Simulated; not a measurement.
Crystal: SbAs (Stibarsen).

```xyz
2
Lattice="2.0128 1.1621 3.6123 -2.0128 1.1621 3.6123 0.0000 -2.3241 3.6123" Properties=species:S:1:pos:R:3 pbc="T T T"
Sb    0.0295   -0.1188    5.4475
As    0.0431   -0.0225    0.0323
```

The cell isn't the ideal one: atoms moved at random, drawn with an rms of 0.1 Å.

Base run:

- Program: an electronic-structure code
- Functional: LDA
- Potentials or basis: all-electron LAPW, scalar-relativistic
- Cutoff: 221 eV
- Density cutoff: 882 eV
- Basis error allowed: 0.001 eV/atom
- k mesh: 8 × 8 × 8
- Occupations: tetrahedron
- Spin: no spin polarisation

Its results: band gap on the k mesh none (metal or under the smearing width); pressure -5.0 GPa; largest force 0.362 eV/Å.

Problem. The run is repeated on the same cell with these changes: functional from LDA to PBEsol; occupations from tetrahedron to gaussian, width 0.1 eV. What comes out?

Solution. Band gap on the k mesh none (metal or under the smearing width); pressure -3.9 GPa; largest force 0.231 eV/Å.

Not every run made on this cell is shown here.

Wall time of the runs with 2 atoms in the input: PBEsol single point, 2 min; LDA single point, 2.3 min. They ran on one thread of Intel Xeon at 2.7 GHz. The times give a sense of scale, and aren't a controlled comparison. The hosts were shared, so the times are rough. The program was a development build.
